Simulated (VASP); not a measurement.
MgTi under changes of volume

One of the cells (20.123 Å³/atom); the others are scaled copies at fixed shape and fractional positions:

```
CELL_PARAMETERS angstrom
6.17888 0.00000 0.00000
-3.08944 5.35107 0.00000
0.00000 0.00000 4.86881
ATOMIC_POSITIONS crystal
Ti 0.14869 0.85131 0.50000
Ti 0.14869 0.29738 0.50000
Ti 0.70262 0.85131 0.50000
Ti 0.00000 0.00000 0.00000
Mg 0.66667 0.33333 0.50000
Mg 0.49379 0.98758 0.00000
Mg 0.49379 0.50621 0.00000
Mg 0.01242 0.50621 0.00000
```

The cell comes from a database or a generator and needn't be the stable form of this composition.

* Program: VASP 6.6.1
* Functional: PBE
* Potentials or basis: VASP PAW PBE potentials, release 64 (Ti_sv, Mg)
* Cutoff: 520 eV
* k mesh: 5 × 5 × 6
* Occupations: fermi-dirac, width 0.05 eV
* Spin: no spin polarisation

| volume (Å³/atom) | energy over the lowest point (meV/atom) | pressure (GPa) | largest force (eV/Å) |
| --- | --- | --- | --- |
| 18.544 | 11.65 | 4.0 | 0.137 |
| 18.939 | 3.87 | 2.4 | 0.061 |
| 19.333 | 0.00 | 0.8 | 0.039 |
| 20.123 | ? | ? | ? |
| 20.517 | 8.47 | -2.9 | 0.228 |
| 20.912 | 17.01 | -4.0 | 0.291 |

Question: What does the run at 20.123 Å³/atom give?

Answer: Energy over the lowest point 2.60 meV/atom; pressure -1.8 GPa; largest force 0.161 eV/Å.

Worked out: A Birch-Murnaghan fit of order 3 (a polynomial in V^(-2/3)) to the other rows has its minimum at 19.57 Å³/atom with B0 = V·E''(V) = 68 GPa and B' = 3.7 at fixed shape and positions, which overstates the stiffness. It gives 2.62 meV/atom at 20.123 Å³/atom, against the run's 2.60, and -dE/dV = -1.8 GPa, against -1.8.

Energies are extrapolated to zero smearing.

Timing: 6 timed runs behind this (PBE equation of state; inputs of 8 atoms) took 74 s to 1.8 min of wall time each (median 88 s), on one MPI rank of Intel Xeon 6975P-C (Granite Rapids). Launch command: `mpirun -np 1 vasp_std > vasp.out`. The hosts were shared with other jobs, which can slow a run.
